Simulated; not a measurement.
## ³⁷Cl NMR of the central transition in H₈PdN₂Cl₆

Cell: a computed structure from the Materials Project (it need not be an observed phase), atoms as given.

```cif
data_H8PdN2Cl6
_symmetry_space_group_name_H-M 'Fm-3m'
_symmetry_Int_Tables_number 225
_cell_length_a 9.7642
_cell_length_b 9.7642
_cell_length_c 9.7642
_cell_angle_alpha 90.000
_cell_angle_beta 90.000
_cell_angle_gamma 90.000
loop_
_atom_site_label
_atom_site_type_symbol
_atom_site_symmetry_multiplicity
_atom_site_Wyckoff_symbol
_atom_site_fract_x
_atom_site_fract_y
_atom_site_fract_z
H H 32 f 0.8106 0.8106 0.6894
Pd Pd 4 a 0.0000 0.0000 0.0000
N N 8 c 0.7500 0.7500 0.7500
Cl Cl 24 e 0.5000 0.5000 0.7617
```

One atom of each set is listed; the run and its k-mesh use a cell of 17 atoms with edges of 6.90, 6.90, 6.90 Å.

All values are calculated (DFT, PBE, plane waves and PAW, scalar-relativistic, 420 eV cutoff, Γ-centred 5×5×5 k-points, Fermi–Dirac smearing 0.02 eV), not measured.

³⁷Cl has I = 3/2 and Q = -63.93 mb (Pyykkö 2018); at 28.2 T its Larmor frequency is ν₀ = 98.0 MHz. Only the quadrupole interaction is simulated: positions count from each site's isotropic chemical shift, and shift anisotropy, dipolar and J coupling are left out.

Simulated pattern of one Cl site (static powder, Gaussian broadening 60 kHz):

offset (kHz), height and a bar:
```
  -1696.9          0 
  -1627.1          1 
  -1557.4         66 ####################
  -1487.6        100 ##############################
  -1417.9         60 ##################
  -1348.1         48 ##############
  -1278.4         41 ############
  -1208.6         37 ###########
  -1138.9         34 ##########
  -1069.1         32 ##########
   -999.4         30 #########
   -929.6         28 #########
   -859.9         28 ########
   -790.1         26 ########
   -720.4         26 ########
   -650.6         25 ########
   -580.9         25 ########
   -511.1         24 #######
   -441.4         24 #######
   -371.6         24 #######
   -301.9         24 #######
   -232.1         24 #######
   -162.4         23 #######
    -92.6         24 #######
    -22.9         23 #######
     46.9         18 ######
    116.6         19 ######
    186.4         19 ######
    256.1         20 ######
    325.9         21 ######
    395.6         23 #######
    465.4         24 #######
    535.1         26 ########
    604.9         29 #########
    674.6         34 ##########
    744.4         42 #############
    814.2         71 #####################
    883.9         47 ##############
    953.7          1 
   1023.4          0
```

Q: Which |C_Q| and η does the pattern imply?

A: The pattern spans 2405 kHz before broadening and its centre of gravity is at -462 kHz, which fixes P_Q; the places of the horns and steps fix η. That gives P_Q = 42.6 MHz, |C_Q| = 42.6 MHz and η = 0.00. The sign of C_Q can't be read from the pattern.

An axis of threefold or higher order runs through Cl, so V_zz lies along it and η is zero.

With ν_Q/ν₀ up to 0.22, terms beyond second order are no longer negligible.

The largest force is 0.3 eV/Å, so the atoms aren't at the calculated equilibrium and relaxing them would move these values. Without spin–orbit coupling (the program notes it for Pd) the gradients can shift by some per cent, and by up to a factor of two, as the program warns.

The run behind this (17 atoms in its input) took 13 s of wall time on one thread of Arm Neoverse V1. Launch command: `dft run input.yaml --threads 1 --pin off --max-ram 2560MiB --backend cpu --events-out ev --progress --plain --runs-dir out`. The host was shared with other jobs. The program was a development build.
